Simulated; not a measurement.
**ZrIr (Pm-3m): electronic heat capacity and spin susceptibility from the density of states**

All numbers below come from an electronic-structure code, DFT PBE, scalar-relativistic, plane waves, PAW.

Settings: cutoff 420 eV, Γ-centred mesh 12×12×12 on the computed 2-atom cell, Gaussian smearing of 0.10 eV; no spin polarisation.

Relaxed cell: Pm-3m, a = 3.305 Å, b = 3.305 Å, c = 3.305 Å, α = 90.00°, β = 90.00°, γ = 90.00°, 2 atoms in the primitive cell. Whether it is the stable form of this composition wasn't checked.

The density of states at the Fermi level is 1.872 states/eV in the cell of 2 atoms (1 formula unit; both spins, tetrahedra on a 18×18×18 mesh).

Q: What Sommerfeld coefficient and Pauli susceptibility does this give?

A: Per formula unit N(E_F) = 1.872 states/eV. γ = (π²/3) k_B² N(E_F) N_A = 2.357 mJ/(mol K²) per state/eV, so γ = 4.4 mJ/(mol K²), a mole of formula units. χ_P = μ_B² N(E_F) N_A = 3.23×10⁻⁵ emu/mol per state/eV gives 6.1×10⁻⁵ emu/mol. This is the bare band result: a measured γ of the same phase is as a rule larger by a factor 1 + λ from phonons and spin fluctuations, the spin part of χ is larger by the Stoner factor, and a measured χ also holds orbital and core terms. N(E_F) at one energy is sensitive to the mesh where the density of states has sharp peaks.

Spin-orbit coupling is left out, which matters for the bands of heavy elements.

Cost: 1 run of about 0.27 core-minutes, on Arm Neoverse V2 (shared hosts).